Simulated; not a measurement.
**KSn₂P₃O₁₂ — coordination and 41K quadrupole coupling**

Cell: a refined structure from the COD whose atoms were relaxed with PBE, the cell held.

Space group R-3:H (No. 148); a = 8.3381, c = 23.5508 Å, γ = 120.00°.

| site | Wyckoff | site symmetry | x | y | z |
| --- | --- | --- | --- | --- | --- |
| K1 | 3b | -3. | 0.0000 | 0.0000 | 0.5000 |
| K2 | 3a | -3. | 0.0000 | 0.0000 | 0.0000 |
| Sn3 | 6c | 3. | 0.0000 | 0.0000 | 0.8458 |
| Sn5 | 6c | 3. | 0.0000 | 0.0000 | 0.6471 |
| P | 18f | 1 | 0.6663 | 0.6249 | 0.5828 |
| O13 | 18f | 1 | 0.4686 | 0.5800 | 0.5664 |
| O19 | 18f | 1 | 0.7586 | 0.5676 | 0.5361 |
| O25 | 18f | 1 | 0.9802 | 0.1954 | 0.3069 |
| O31 | 18f | 1 | 0.7906 | 0.8361 | 0.5911 |

One atom of each set is listed; the run and its k-mesh use a cell of 36 atoms with edges of 9.21, 9.21, 9.21 Å.

The numbers come from a DFT calculation (PBE, plane waves and PAW, scalar-relativistic, 420 eV cutoff, Γ-centred 3×3×3 k-points, Fermi–Dirac smearing 0.02 eV).

Q(41K) = 73.40 mb.

Problem. Rank these K sites by |C_Q|, smallest first.
A. K2: 6 O at 2.86 Å
B. K1: 6 O at 2.67 Å

Solution. A (4.13 MHz, η = 0.00), B (5.24 MHz, η = 0.00).

An axis of threefold or higher order runs through K2 and K1, so V_zz lies along it and η is zero. Like point charges on the first shell alone (each adding as 1/d³) would give the same order.

Timing: the run behind this (36 atoms in its input) took 68 s on 4 threads of Arm Neoverse V2. Launch command: `dft run input.yaml --threads 4 --pin off --max-ram 8192MiB --backend cpu --events-out ev --progress --plain --runs-dir out`. The host was shared, so the time is rough. The program was a development build.
